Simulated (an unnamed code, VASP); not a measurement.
**Zr5HC in VASP and in the unnamed code**

```
CELL_PARAMETERS angstrom
3.52105 0.00000 0.00000
0.00000 3.52105 0.00000
0.00000 0.00000 27.14211
ATOMIC_POSITIONS crystal
Zr 0.50000 0.50000 0.31317
Zr 0.00000 0.00000 0.37803
Zr 0.50000 0.50000 0.44202
Zr 0.00000 0.00000 0.50386
Zr 0.50000 0.50000 0.57384
C 0.00000 0.50000 0.61420
H 0.00000 0.50000 0.65516
```

Alike in both runs: functional PBEsol; k mesh 8 × 8 × 1; occupations gaussian, width 0.1 eV; no spin polarisation.

The unnamed code relaxed the structure, and its values are those at the end. VASP's run is a single point on that final structure, the one shown.

```csv
,VASP,unnamed code
version,VASP 6.6.1,unnamed code
potentials or method,"VASP PAW PBE potentials, release 64 (Zr_sv, C, H)","scalar-relativistic, plane waves, PAW"
plane-wave cutoff (eV),520,420
valence electrons in the cell,65,65
```

The unnamed code gave:

```
gap on the k mesh at the Fermi level (eV) : none
rms of the force components (eV/Å)        : 0.130
```

Task: What did VASP give for the same quantities?

Result: gap on the k mesh at the Fermi level (eV): none; rms of the force components (eV/Å): 0.129.

A gap of «none» marks a metal or a gap that the smearing closes. The functional is the same, so the differences come from potentials, cutoffs and numerics.

Caveats: the PAW data sets were made with another functional, which shifts forces and pressure a little (VASP).
